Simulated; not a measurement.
# NaCl (Fm-3m): phonons

Level of theory: r²SCAN, all-electron LAPW, scalar-relativistic.

The cell comes from a PAW relaxation under the same functional.

Command:

```sh
dft run input.yaml --threads 2 --pin off --max-ram 5120MiB --backend cpu --events-out ev --progress --plain --runs-dir out
```

input.yaml:

```yaml
crystal:
  lattice:
    - [0.0, 2.80398102528, 2.80398102528]
    - [2.80398102528, 0.0, 2.80398102528]
    - [2.80398102528, 2.80398102528, 0.0]
  atoms:
    - { symbol: Na, position: [0.0, 0.0, 0.0] }
    - { symbol: Cl, position: [0.5, 0.5, 0.5] }
kpoints:
  mp_grid: { grid: [8, 8, 8] }
scf:
  occupations: { method: fixed }
hamiltonian:
  xc: r2scan
  pseudopotentials: { kind: all_electron, lapw: { basis_error: 0.001 } }
phonons:
  qmesh: [2, 2, 2]
  qpath:
    path:
      - [0.0, 0.0, 0.0]
      - [0.5, 0.0, 0.5]
      - [0.625, 0.25, 0.625]
      - [0.375, 0.375, 0.75]
      - [0.0, 0.0, 0.0]
      - [0.5, 0.5, 0.5]
      - [0.5, 0.25, 0.75]
      - [0.5, 0.0, 0.5]
    npoints: 6
  temperatures: { t_min: 0, t_max: 1000, t_step: 100 }
```

Output:

```
Warning: RAYON_NUM_THREADS=2 ignored (pool sized by the plan → 2); use --threads N
LAPW: plane waves up to 6.866 Å⁻¹, error target 1.0e-3 eV per atom; small_component_spin mean_spin; Na in spheres of 1.359 Å, 9 of its electrons in bands, Dirac shells []; Cl in spheres of 1.361 Å, 15 of its electrons in bands, ...
Engine: dft, aarch64-unknown-linux-gnu
Pseudopotentials: kind: all_electron
Pseudopotential: Na, LAPW, valence charge 9, lapw/all_electron/scalar/gaussian/Na, Koelling and Harmon's equation, gaussian nucleus
Pseudopotential: Cl, LAPW, valence charge 15, lapw/all_electron/scalar/gaussian/Cl, Koelling and Harmon's equation, gaussian nucleus
Functional definition: r2SCAN
  parameter k0 = 0.174
  parameter k1 = 0.065
  parameter a1 = 4.9479
  exchange = r2scan_x(k0 = k0, k1 = k1, a1 = a1)
  correlation = r2scan_c
davidson cushion auto → on  (no smearing: the cushion is to keep the highest requested band from converging to the state above it; pin scf.eigensolver.cushion to override)
Crystal: 4 atoms, lattice volume = 88.183 Å³
Basis set: ecut = 179.5882421135128 eV, 489 PW (Γ), FFT grids on a1, a2, −a1+a2+a3, exchange–correlation at level 3
[... 105 lines left out ...]
  ASR residual: 1.710e-3 → 0.000e0 eV/Å²; symmetrization residual: 8.915e-4 eV/Å²
  largest component of a force at the reference: 5.9e-31 eV/Å
  ASR residual per site (eV/Å²): 8.46e-4 1.71e-3
  Γ frequencies (cm⁻¹): 0.00 0.00 0.00 173.26 173.26 173.26
--- Phonons (by wavevector): 3 wavevectors in 2 supercells ---
  supercell 1 (2 cells, vectors [1, 0, 0], [0, 1, -1], [0, 0, 2] in multiples of the cell's): 2 displaced members by 0.01 Å; free energy -33977.702679 eV; taken off its force constants: by the sum rule 1.7e-3, by the ...
  symmetry images taken by strict's conditions (phonons.symmetry_images: auto; settled by no image being taken that strict refuses)
  supercell 2 (2 cells, vectors [1, 0, 0], [0, 1, 0], [0, 0, 2] in multiples of the cell's): 2 displaced members by 0.01 Å; free energy -33977.702679 eV; taken off its force constants: by the sum rule 8.8e-4, by the ...
  symmetry images taken by strict's conditions (phonons.symmetry_images: auto; settled by no image being taken that strict refuses)
  q = [0.0000, 0.0000, 0.0000] (star 1, supercell 1; hermiticity 1.59e-50, symmetrization 9.18e-5): -0.00 -0.00 0.00 173.26 173.26 173.26
  q = [0.0000, 0.0000, -0.5000] (star 4, supercell 2; hermiticity 8.95e-17, symmetrization 6.32e-16): 121.60 121.60 141.55 141.55 178.90 220.99
  q = [0.0000, -0.5000, -0.5000] (star 3, supercell 1; hermiticity 1.31e-16, symmetrization 3.31e-16): 87.01 87.01 143.31 181.69 181.69 193.02
  joined force constants: q→R imaginary residual 3.10e-17
  density of states and harmonic sums: on the 20×20×20 q-mesh, interpolated from the force constants of a 2×2×2 supercell (no non-analytic term)
  largest difference from the sums on the solved wave vectors: F 7.37e-2 eV, S 1.06e-4 and C_V 3.23e-5 eV/K
```

Self-consistency was reached.

Phonons on the q mesh:

Harmonic phonons of a crystal by Kohn-Sham DFT at the given cell, standard atomic masses, acoustic sum rule imposed; negative wavenumbers are unstable modes; one row a degenerate set, branches counted upwards.

* Unstable phonons: no

| point | q a (r.l.u.) | q b (r.l.u.) | q c (r.l.u.) | branch | phonon wavenumber (cm⁻¹) | degeneracy |
| --- | --- | --- | --- | --- | --- | --- |
| Gamma | 0 | 0 | 0 | 4 | 173.3 | 3 |
| L | 0.5 | 0 | 0 | 1 | 121.6 | 2 |
| L | 0.5 | 0 | 0 | 3 | 141.6 | 2 |
| L | 0.5 | 0 | 0 | 5 | 178.9 | 1 |
| L | 0.5 | 0 | 0 | 6 | 221 | 1 |
| X | 0.5 | 0.5 | 0 | 1 | 87 | 2 |
| X | 0.5 | 0.5 | 0 | 3 | 143.3 | 1 |
| X | 0.5 | 0.5 | 0 | 4 | 181.7 | 2 |
| X | 0.5 | 0.5 | 0 | 6 | 193 | 1 |

Zone-centre phonons:

Optical zone-centre levels upwards with Mulliken labels, activity, and the element with most of the kinetic energy.

| Property | Result |
| --- | --- |
| Point group | m-3m |

| number | phonon wavenumber (cm⁻¹) | label | infrared | raman | lead element |
| --- | --- | --- | --- | --- | --- |
| 1 | 173.3 | T1u | yes | no | Na |

### Harmonic thermodynamics

Sums over wave vectors interpolated from the q mesh.

```json
{
 "Zero point energy": "27.29 meV/atom"
}
```

| temperature (K) | phonon heat capacity (k_B/atom) | phonon entropy (k_B/atom) | phonon free energy (meV/atom) |
| --- | --- | --- | --- |
| 100 | 2.082 | 1.415 | 23.08 |
| 200 | 2.722 | 3.116 | 3.03 |
| 300 | 2.871 | 4.253 | -29 |
| 400 | 2.926 | 5.088 | -69.41 |
| 500 | 2.953 | 5.744 | -116.2 |
| 600 | 2.967 | 6.284 | -168.1 |
| 700 | 2.976 | 6.742 | -224.2 |
| 800 | 2.981 | 7.139 | -284.1 |
| 900 | 2.985 | 7.491 | -347.2 |
| 1000 | 2.988 | 7.805 | -413.1 |

Limits of these numbers: no LO-TO term at the zone centre; no LO-TO term in the interpolation; coarse q mesh.

Cost: 86 s on 2 threads of Arm Neoverse V2, with other jobs on the host, peak memory 0.52 GiB.
